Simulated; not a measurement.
The system is HgS.

```
CELL_PARAMETERS angstrom
0.00000 2.92585 2.92585
2.92585 0.00000 2.92585
2.92585 2.92585 0.00000
ATOMIC_POSITIONS crystal
Hg 0.00000 0.00000 0.00000
S 0.75000 0.75000 0.75000
```

Measurements of this composition are mostly on another form, of space group No. 152.

* Program: an electronic-structure code
* Task: relaxation of cell and atoms
* Functional: RPBE
* Potentials or basis: all-electron LAPW, scalar-relativistic
* Basis error allowed: 0.001 eV/atom
* k mesh: 8 × 8 × 8
* Occupations: fermi-dirac, width 0.05 eV
* Spin: no spin polarisation

At the start: volume 25.05 Å³/atom.

**Question.** Where does the relaxation end?

**Answer.** Over 5 steps the energy falls by 54.9 meV/atom and the volume is 28.07 Å³/atom (+12.1 %); space group F-43m (No. 216, to 0.05 Å).

Step by step:
| step | energy change (eV) | largest force (eV/Å) | volume (Å³) |
| --- | --- | --- | --- |
| 1 | 0.0000 | 0.0000 | 50.09 |
| 2 | -0.1092 | 0.0000 | 55.68 |
| 3 | -0.1097 | 0.0000 | 56.05 |
| 4 | -0.1097 | 0.0000 | 56.14 |
| 5 | -0.1097 | 0.0000 | 56.14 |

Final structure:
```
Hg S
1.0
     0.00000    3.03911    3.03911
     3.03911    0.00000    3.03911
     3.03911    3.03911    0.00000
Hg S
1 1
Direct
  0.00000 0.00000 0.00000
  0.75000 0.75000 0.75000
```

Caveat: the volume moved by +12 % from the deposited cell, more than functionals usually miss.

The RPBE cell relaxation behind this (2 atoms in its input) took 41 s (wall time) on one thread of Arm Neoverse V2, with a peak memory of 0.31 GiB. Command: `dft run input.yaml --threads 1 --pin off --max-ram 3072MiB --backend cpu --events-out ev --progress --plain --runs-dir out`. The host was shared, so the time is rough. The program was a development build.
